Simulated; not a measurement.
CuO: a faulty run and its cure

Someone meant to compute CuO with PBEsol, plane waves and PAW and wrote this input.

```yaml
crystal:
  lattice:
    - [2.8795009639, 0.0, 0.0]
    - [0.039072758, 2.8792794796, 0.0]
    - [0.0174953863, 0.0172449008, 5.1763391994]
  atoms:
    - { symbol: Cu, position: [0.5, 0.0, 0.5] }
    - { symbol: Cu, position: [0.0, 0.5, 0.0] }
    - { symbol: O, position: [0.00157603, 0.99832822, 0.2501129] }
    - { symbol: O, position: [0.99842397, 0.00167178, 0.7498871] }
basis:
  ecutwfc: 420
kpoints:
  mp_grid: { grid: [14, 14, 8] }
hamiltonian:
  xc: pbesol
scf:
  occupations: { method: gaussian, width: 0.1 }
  max_iter: 2
  convergence: { accept_max_iter: true }
  initial_density: { chi_scale: 0, normalization: atom }
output:
  forces: true
  stress: true
  eigenvalues: true
```

Command:

```bash
dft run input.yaml --threads 1 --pin off --max-ram 2560MiB --backend cpu --events-out ev --progress --plain --runs-dir out
```

The program printed (HF is the Harris–Foulkes energy, dr2 the density residual in eV):

```text
Warning: output.stress: scf.convergence.accept_max_iter lets an SCF close with its threshold on dr2 unmet. What such a close leaves in the stress no threshold then bounds, and a free energy that looks settled does not show it. To mend it, remove scf.convergence.accept_max_iter
Pseudopotential: Cu, paw, valence charge 19, recommended cutoff 420 eV (normal)
Pseudopotential: O, paw, valence charge 6, recommended cutoff 420 eV (normal)
Crystal: 4 atoms, lattice volume = 42.916 Å³
Basis set: ecut = 420 eV, 827 PW (Γ), exchange–correlation on 40×40×72 points (8 copies of the dense FFT grid, shifted against one another)
Bands: 30, of which v1, the nominal top of the filled ones, is band 25 counted from 1 (24 counted from 0)
Symmetry: 2 space group operations
Space group: P-1 (ITA 2), of the structure as read, at distance tolerance 3.5e-5 Å
k-points: 788 of 1568
PAW frozen core: Cu, regenerated for the run's functional, and the local potential with it (the file was generated under x = pbe(κ = 0.804, μ = 0.2195), c = pbe(β = 0.0667))
PAW frozen core: O, regenerated for the run's functional, and the local potential with it (the file was generated under x = pbe(κ = 0.804, μ = 0.2195), c = pbe(β = 0.0667))
Initial density: superposition of atomic densities
SCF iter   1: HF=-14302.749553 eV  Δρ=3.08e-1  dr2=3.27e1
SCF iter   2: F=-14293.284721 eV  HF=-14298.003801 eV  Δρ=1.12e-1  dr2=5.81e0
stopped at the declared iteration budget: scf.max_iter = 2 spent with dr2 = 5.8e0 eV against the standard gate 1.0e-7 eV (scf.convergence.accept_max_iter; the run is reported unconverged — every observable carries the unconverged density's error)
SCF 1 stopped at its iteration budget after 2 iterations (unconverged): F = -14293.284721 eV  dr2 = 5.81e0
SCF stopped at the declared iteration budget after 2 iterations (unconverged)
Free energy (F): -14293.284721 eV
E sigma→0 (E₀):  -14293.276055 eV
Entropy (-TS):   -0.017333 eV (-4.333 meV/atom)
Fermi energy:    11.688333 eV
--- Forces (eV/Å), atoms counted from 1 ---
  atom   1  Cu     0.00000000     0.00000000     0.00000000
  atom   2  Cu     0.00000000     0.00000000     0.00000000
  atom   3  O     -0.00757870     0.00872936    -0.01004415
  atom   4  O      0.00757870    -0.00872936     0.01004415
--- Stress (GPa, compression-positive) ---
        6.036205      -0.196890      -0.057173
       -0.196911       5.963968      -0.051077
       -0.057330      -0.051179      -0.359670
  P = ⅓ Tr σ = 3.8802 GPa (38.802 kbar)
```

Question: What is wrong, and how is it cured?

Answer: The fault is an unconverged density accepted at the iteration limit. The numbers come from a density that isn't self-consistent. The cure is a higher limit and no acceptance.

Mended input, as a difference (which also takes the starting density of the reference run):

```diff
 scf:
-  max_iter: 2
-  convergence: { accept_max_iter: true }
-  initial_density: { chi_scale: 0, normalization: atom }
```

Result of the mended run: no gap, a largest force of 0.013 eV/Å.

The mended run took 2.4 min on 1 thread of Intel(R) Xeon(R) Processor @ 2.50GHz (Skylake/Cascade Lake) (shared host), peak memory 0.91 GiB.